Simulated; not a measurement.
Wanted: the native input for a run.

```
Task                : density of states
Functional          : PBEsol
Potentials or basis : all-electron LAPW, scalar-relativistic
Cutoff              : 328 eV (chosen from the basis error)
Basis error allowed : 0.001 eV/atom
k mesh              : 12 × 11 × 6
Occupations         : fermi-dirac, width 0.05 eV
Spin                : collinear spin, ferromagnetic start
Starting moments    : [3.0, 3.0] μB
```

Crystal: Fe.

```xyz
2
Lattice="2.4154 0.0000 0.0000 1.2013 2.3587 0.0000 0.0073 -0.0002 4.2731" Properties=species:S:1:pos:R:3 pbc="T T T"
Fe    0.6084    0.5412    1.0683
Fe    3.0155    1.8173    3.2048
```

This isn't the form of Fe at room conditions, which is bcc.

The input as run:

input.yaml

```yaml
crystal:
  lattice:
    - [2.4153734936, 0.0, 0.0]
    - [1.2012560615, 2.3586740141, 0.0]
    - [0.0072576999, -0.0001609533, 4.2730867543]
  atoms:
    - { symbol: Fe, position: [0.13699537, 0.22948466, 0.2499991], spin: 3.0 }
    - { symbol: Fe, position: [0.86300463, 0.77051534, 0.7500009], spin: 3.0 }
kpoints:
  mp_grid: { grid: [12, 11, 6] }
scf:
  occupations: { method: fermi_dirac, width: 0.05 }
hamiltonian:
  xc: pbesol
  pseudopotentials: { kind: all_electron, lapw: { basis_error: 0.001 } }
magnetization:
  spin_polarized: true
output:
  forces: true
  stress: true
  eigenvalues: true
  dos: { projected: false, de: 0.1, e_range: [-10, 8] }
```

Potentials or basis: all-electron LAPW, scalar-relativistic.

Command:

```sh
$ dft run input.yaml --threads 2 --pin off --max-ram 6144MiB --backend cpu --events-out ev --progress --plain --runs-dir out
```

Results of the run:

```
Pressure               : -11.9 GPa
Largest force          : 0.072 eV/Å
Band gap on the k mesh : none (metal or under the smearing width)
Net moment             : 5.00 μB per cell
Absolute moment        : 5.18 μB per cell
Site moments           : Fe +2.54 μB
```

Run time: 49 s on 2 threads of Intel(R) Xeon(R) 6975P-C (Granite Rapids), with other jobs on the host, peak memory 1.3 GiB.
